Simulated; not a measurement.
NbC (Niobocarbide):

```
CELL_PARAMETERS angstrom
0.00000 2.23455 2.23455
2.23455 0.00000 2.23455
2.23455 2.23455 0.00000
ATOMIC_POSITIONS crystal
Nb 0.00000 0.00000 0.00000
C 0.50000 0.50000 0.50000
```

| Quantity | Value |
| --- | --- |
| Program | unnamed code |
| Task | relaxation of cell and atoms |
| Functional | LDA |
| Potentials or basis | built-in PAW |
| Cutoff | 420 eV (not typed: the program's choice for these potentials) |
| k mesh | 10 × 10 × 10 |
| Occupations | fermi-dirac, width 0.05 eV |
| Spin | no spin polarisation |

At the start: volume 11.16 Å³/atom.

Where does the relaxation end?

It ends after 7 steps and the volume is 10.84 Å³/atom (-2.8 %); space group Fm-3m (No. 225, to 0.05 Å).

Step by step:
```tsv
step	energy change (eV)	largest force (eV/Å)	volume (Å³)
1	0.0000	0.0000	22.32
2	-0.0142	0.0000	21.35
3	-0.0192	0.0000	21.70
4	-0.0192	0.0000	21.69
5	-0.0182	0.0000	21.69
6	-0.0182	0.0000	21.68
7	-0.0182	0.0000	21.68
```

Final structure:
```xyz
2
Lattice="0.0000 2.2133 2.2133 2.2133 0.0000 2.2133 2.2133 2.2133 0.0000" Properties=species:S:1:pos:R:3 pbc="T T T"
Nb    0.0000    0.0000    0.0000
C     2.2133    2.2133    2.2133
```

Caveat: the plane-wave basis is chosen anew once the cell has moved, so the energies of steps on either side of that aren't comparable; the PAW data sets come from PBE, with cores solved anew for the run's functional, which leaves a small shift of forces and pressure.

Run time: the LDA cell relaxation behind this (2 atoms in its input) needed 2.9 s on 2 threads of Arm Neoverse V2, with a peak memory of 0.28 GiB. Launch command: `dft run input.yaml --threads 2 --pin off --max-ram 5632MiB --backend cpu --events-out ev --progress --plain --runs-dir out`. The host was shared with other jobs. The program was a development build.
